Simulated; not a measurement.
Relax this structure to zero stress and force, keeping its symmetry:

```xyz
5
Lattice="3.9764 0.0000 0.0000 0.0000 3.9764 0.0000 0.0000 0.0000 3.9764" Properties=species:S:1:pos:R:3 pbc="T T T"
Na    0.0000    0.0000    0.0000
Nb    1.9882    1.9882    1.9882
O     1.9882    1.9882    0.0000
O     0.0000    1.9882    1.9882
O     1.9882    0.0000    1.9882
```

These are results of DFT PBEsol, scalar-relativistic, plane waves, PAW, not measurements.

Plane waves to 420 eV, a k mesh through Γ of 8×8×8 on the computed 5-atom cell and Gaussian smearing (0.02 eV); no spin polarisation.

Problem. What does it relax to?

Solution. The volume goes down by 0.30 Å³/atom to 12.27 Å³/atom, and the energy falls by 4.3 meV/atom. Final structure:
```cif
data_structure
_symmetry_space_group_name_H-M 'Pm-3m'
_symmetry_Int_Tables_number 221
_cell_length_a 3.9443
_cell_length_b 3.9443
_cell_length_c 3.9443
_cell_angle_alpha 90.000
_cell_angle_beta 90.000
_cell_angle_gamma 90.000
_cell_volume 61.36
loop_
_atom_site_label
_atom_site_type_symbol
_atom_site_symmetry_multiplicity
_atom_site_Wyckoff_symbol
_atom_site_fract_x
_atom_site_fract_y
_atom_site_fract_z
_atom_site_occupancy
Na1 Na 1 a 0.00000 0.00000 0.00000 1
Nb1 Nb 1 b 0.50000 0.50000 0.50000 1
O1 O 3 c 0.50000 0.50000 0.00000 1
```

Symmetry holds off the tilts and polar distortions that many cubic perovskites undergo.

Cost: 1 run of about 0.23 core-minutes, on Intel Xeon Platinum 8488C (Sapphire Rapids) (shared hosts).